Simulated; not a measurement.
## How much do the gradients of GaSb with arsenic replacing Sb depend on the method?

Cell: a supercell of GaSb (zinc blende type, F-43m) built from an entry of the Crystallography Open Database (COD), with the ions relaxed around the defect (PBE).

Space group F-43m (No. 216); a = 18.3540 Å.

```
site  Wyckoff  site symmetry       x       y       z
 Ga1      16e            .3m  0.4207  0.0793  0.4207
 Ga3      24g           2.mm  0.7500  0.0833  0.7500
 Ga5      48h            ..m  0.7497  0.9165  0.5835
Ga14       4d           -43m  0.7500  0.7500  0.7500
Ga18      16e            .3m  0.0832  0.5832  0.9168
  As       4a           -43m  0.5000  0.0000  0.5000
Sb29      48h            ..m  0.6656  0.0002  0.6656
Sb32      16e            .3m  0.8334  0.8334  0.6666
Sb36      16e            .3m  0.1666  0.6666  0.8334
Sb42      24f           2.mm  0.0000  0.6669  0.0000
```

One atom of each set is listed; the run and its k-mesh use a cell of 54 atoms with edges of 12.98, 12.98, 12.98 Å.

First run. The numbers come from a DFT calculation (PBE, plane waves and PAW, scalar-relativistic, 420 eV cutoff, Γ-centred 2×2×2 k-points, Fermi–Dirac smearing 0.01 eV).

| site | V_zz (10²¹ V/m²) | η |
| --- | --- | --- |
| Ga1 | 0.057 | 0.00 |
| Ga3 | -0.54 | 0.60 |
| Ga5 | 0.20 | 0.23 |
| Ga18 | 0.11 | 0.00 |
| As | 0.00 | – |
| Sb29 | 1.90 | 0.04 |
| Sb32 | -0.039 | 0.00 |
| Sb36 | -0.29 | 0.00 |
| Sb42 | -0.16 | 0.77 |

Second run. The same atoms and settings, except that the functional is r2SCAN and the cutoff is 500 eV.

Task: What does the second run give?

Result: 

```csv
site,V_zz,η,change of V_zz
Ga1,0.27,0.00,+0.21
Ga3,-0.60,0.54,-0.06
Ga5,0.16,0.56,-0.04
Ga18,0.15,0.00,+0.04
As,0.00,–,0.00
Sb29,2.13,0.14,+0.23
Sb32,-0.19,0.00,-0.15
Sb36,-0.48,0.00,-0.19
Sb42,-0.10,0.83,+0.06
```

The largest change of V_zz is on Sb29, from 1.90 to 2.13. Where |V_zz| stays above 0.1, η moves most on Ga5, from 0.23 to 0.56. Other sites without a gradient aren't listed. The first run finds no gap above 0.1 eV, the second does.

The defect repeats with the cell of 54 atoms, so it feels its images: sites between two images don't show the values beside a lone defect, and zeros or small values of η there can come from the images' arrangement. With these PAW files V_zz is typically within 2 to 3 % of all-electron values, but misses above 10 % occur on Sb.
For the first run: The run isn't spin-polarised, and a state with spin may lie lower. The relaxation keeps the site symmetry -43m of the start, so the impurity can't leave its site; a distortion that would localise the partly filled state isn't explored. The defect cell has no gap above 0.1 eV on its mesh, so the values can hang on the smearing and the k-mesh. Without spin–orbit coupling (the program notes it for Sb) the gradients can shift by some per cent, and by up to a factor of two as the program warns.
For the second run: The relaxation keeps the site symmetry -43m of the start, so the impurity can't leave its site; a start off the site could end lower. Without spin–orbit coupling (the program notes it for Sb) the gradients can shift by some per cent, and by up to a factor of two as the program warns. With a gap of 0.3 eV on this mesh, small gradients can still move by 0.1 × 10²¹ V/m² or more as the k-mesh gets denser.

Cost: of two timed runs behind this (inputs of 54 atoms), the shorter needed 2.9 min of wall time and the longer 4.7 min, on 4 threads of Arm Neoverse V2. Launch command: `dft run input.yaml --threads 4 --pin off --max-ram 10240MiB --backend cpu --events-out ev --progress --plain --runs-dir out`. The hosts were shared with other jobs. The program was a development build.
